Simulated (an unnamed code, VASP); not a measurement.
Given: the input of a run of the unnamed code on BaO2.

Contents of input.yaml:

```yaml
crystal:
  lattice:
    - [-1.8880425686, 1.8880425686, 3.3665523347]
    - [1.8880425686, -1.8880425686, 3.3665523347]
    - [1.8880425686, 1.8880425686, -3.3665523347]
  atoms:
    - { symbol: Ba, position: [0.0, 0.0, 0.0] }
    - { symbol: O, position: [0.6093, 0.6093, 0.0] }
    - { symbol: O, position: [0.3907, 0.3907, 0.0] }
hamiltonian:
  xc: pbesol
  pseudopotentials: { kind: paw }
kpoints:
  mp_grid: { grid: [10, 10, 10] }
scf:
  occupations: { method: fermi_dirac, width: 0.05 }
output:
  forces: true
  stress: true
  eigenvalues: true
```

Potentials or basis: unnamed-code PAW.

Command:

```bash
$ dft run input.yaml --threads 2 --pin off --max-ram 5632MiB --backend cpu --events-out ev --progress --plain --runs-dir out
```

Task: Set up the same calculation for VASP 6.6.1. Potentials there: VASP PAW PBE potentials, release 64 (Ba_sv, O).

Result: As run (the cutoff follows the program's own potentials):

Contents of INCAR:

```
PREC = Accurate
ENCUT = 520
EDIFF = 1E-7
ISMEAR = -1
SIGMA = 0.05
LREAL = False
LASPH = True
NELM = 80
ALGO = Normal
ISIF = 2
LWAVE = False
LCHARG = False
GGA = PS
NBANDS = 18
```

File KPOINTS:

```
regular mesh
0
Gamma
  10 10 10
```

File POSCAR:

```
BaO2
1.0
   -1.8880425686      1.8880425686      3.3665523347
    1.8880425686     -1.8880425686      3.3665523347
    1.8880425686      1.8880425686     -3.3665523347
Ba O
1 2
Direct
    0.0000000000      0.0000000000      0.0000000000
    0.6093000000      0.6093000000      0.0000000000
    0.3907000000      0.3907000000      0.0000000000
```

Potentials or basis: VASP PAW PBE potentials, release 64 (Ba_sv, O).

The run is started by

```console
$ cat potpaw_PBE.64/Ba_sv/POTCAR potpaw_PBE.64/O/POTCAR > POTCAR
$ mpirun -np 1 vasp_std > vasp.out
```

Both were run:

|  | VASP | unnamed code | unnamed code less VASP |
| --- | --- | --- | --- |
| gap on the k mesh at the Fermi level (eV) | 1.95 | 2.07 | +0.114 |
| least direct gap on the mesh (eV) | 1.95 | 2.07 | +0.114 |
| pressure (GPa) | 2.5 | 0.0 | -2.49 |
| largest component of the traceless stress (GPa) | 0.78 | 0.06 | -0.724 |
| rms of the force components (eV/Å) | 0.075 | 0.040 | -0.0349 |

Atom by atom the forces differ by 0.116 eV/Å (rms over components). The functional is the same, so the differences come from potentials, cutoffs and numerics.

Caveats: spin-orbit coupling is left out, which moves the levels of the heavy elements; the PAW data sets were made with another functional, which shifts forces and pressure a little (VASP); the pressure holds a Pulay correction of +0.6 GPa for the finite cutoff (unnamed code); the PAW data sets come from PBE, with cores solved anew for the run's functional, which leaves a small shift of forces and pressure (unnamed code). A k mesh can miss the band edges.

Run times:

- unnamed code: 2.3 s of wall time on 2 threads of an AMD EPYC 7R43 (Zen 3), started by `dft run input.yaml --threads 2 --pin off --max-ram 5632MiB --backend cpu --events-out ev --progress --plain --runs-dir out`.

Each run was timed once on a host shared with other jobs, which can slow it. A run may also have computed things that aren't shown. The unnamed code was a development build.
